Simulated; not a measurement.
## Moving the functional in TlI

The structure is cubic, space group Pm-3m (No. 221). The conventional cell has a = 4.198 Å, b = 4.198 Å, c = 4.198 Å, α = 90.00°, β = 90.00°, γ = 90.00°. Tl (site symmetry m-3m) has 8 I at 3.64 Å as nearest neighbours. I (site symmetry m-3m) is surrounded by 8 Tl at 3.64 Å.

Kept alike: task single point; k mesh 4 × 4 × 4; occupations fermi-dirac, width 0.05 eV; no spin polarisation. Program: an electronic-structure code, PAW datasets made for the crystal. Cutoffs run from 240 to 290 eV. The mesh is that of the run's cell of 2 atoms. No spin-orbit coupling.

| functional | band gap (eV) | pressure (GPa) |
| --- | --- | --- |
| HSE06 | 2.248 | 1.10 |
| PBE0 | 2.881 | 1.05 |
| PBEsol | 1.590 | -0.72 |

Pressure is positive in compression, with a Pulay correction for the finite cutoff. Spin-orbit coupling, left out here, moves the band edges of heavy atoms and can close or invert small gaps. A gap read on the mesh alone can miss an edge between its points.

**Question.** What does the functional change here?

**Answer.** The band gap runs from 1.590 (PBEsol) to 2.881 eV (PBE0). The pressure runs from -0.72 (PBEsol) to 1.10 GPa (HSE06). A positive pressure means that the functional's own cell is larger than the one given, a negative one that it is smaller.

Wall-clock times with 2 atoms in the input: PBEsol single point, 4.6 s on 2 threads of Intel Xeon at 2.5 GHz (Skylake/Cascade Lake); HSE06 single point, 2.2 min on one thread of AMD EPYC 7R43 (Zen 3); PBE0 single point, 3.3 min on one thread of AMD EPYC 7R43 (Zen 3). This isn't a like-for-like benchmark. The hosts were shared with other jobs. The program was a development build.
